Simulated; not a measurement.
The system is NbRu3.

```xyz
4
Lattice="3.8851 0.0000 0.0000 0.0000 3.8851 0.0000 0.0000 0.0000 3.8851" Properties=species:S:1:pos:R:3 pbc="T T T"
Ru    1.9426    0.0000    1.9426
Ru    1.9426    1.9426    0.0000
Ru    0.0000    1.9426    1.9426
Nb    0.0000    0.0000    0.0000
```

The cell comes from a database or a generator and needn't be the stable form of this composition.

| Property | Result |
| --- | --- |
| Program | unnamed code |
| Task | relaxation of cell and atoms |
| Functional | PBE |
| Dispersion | D3(BJ)-ATM |
| Potentials or basis | built-in PAW |
| Cutoff | 420 eV (not typed: the program's choice for these potentials) |
| k mesh | 7 × 7 × 7 |
| Occupations | fermi-dirac, width 0.05 eV |
| Spin | no spin polarisation |

At the start: volume 14.66 Å³/atom.

Problem. How do energy, volume and symmetry change on relaxing?

Solution. It ends after 4 steps and the volume is 14.45 Å³/atom (-1.4 %); space group Pm-3m (No. 221, to 0.05 Å).

The path:
| step | energy change (eV) | largest force (eV/Å) | volume (Å³) |
| --- | --- | --- | --- |
| 1 | 0.0000 | 0.0000 | 58.64 |
| 2 | -0.0107 | 0.0000 | 57.84 |
| 3 | -0.0107 | 0.0000 | 57.81 |
| 4 | -0.0104 | 0.0000 | 57.81 |

Final structure:
```cif
data_structure
_symmetry_space_group_name_H-M 'P 1'
_symmetry_Int_Tables_number 1
_cell_length_a 3.8666
_cell_length_b 3.8666
_cell_length_c 3.8666
_cell_angle_alpha 90.000
_cell_angle_beta 90.000
_cell_angle_gamma 90.000
_cell_volume 57.81
loop_
_atom_site_label
_atom_site_type_symbol
_atom_site_fract_x
_atom_site_fract_y
_atom_site_fract_z
_atom_site_occupancy
Ru1 Ru 0.50000 0.00000 0.50000 1
Ru2 Ru 0.50000 0.50000 0.00000 1
Ru3 Ru 0.00000 0.50000 0.50000 1
Nb1 Nb 0.00000 0.00000 0.00000 1
```

Caveat: the plane-wave basis is chosen anew once the cell has moved, so the energies of steps on either side of that aren't comparable; pairwise dispersion overbinds metals, which lowers pressure and volume.

The run behind this (4 atoms in its input) took 8 s of wall time on 2 threads of Arm Neoverse V1, with a peak memory of 0.36 GiB. The command was `dft run input.yaml --threads 2 --pin off --max-ram 5632MiB --backend cpu --events-out ev --progress --plain --runs-dir out`. The host was shared with other jobs. The program was a development build.
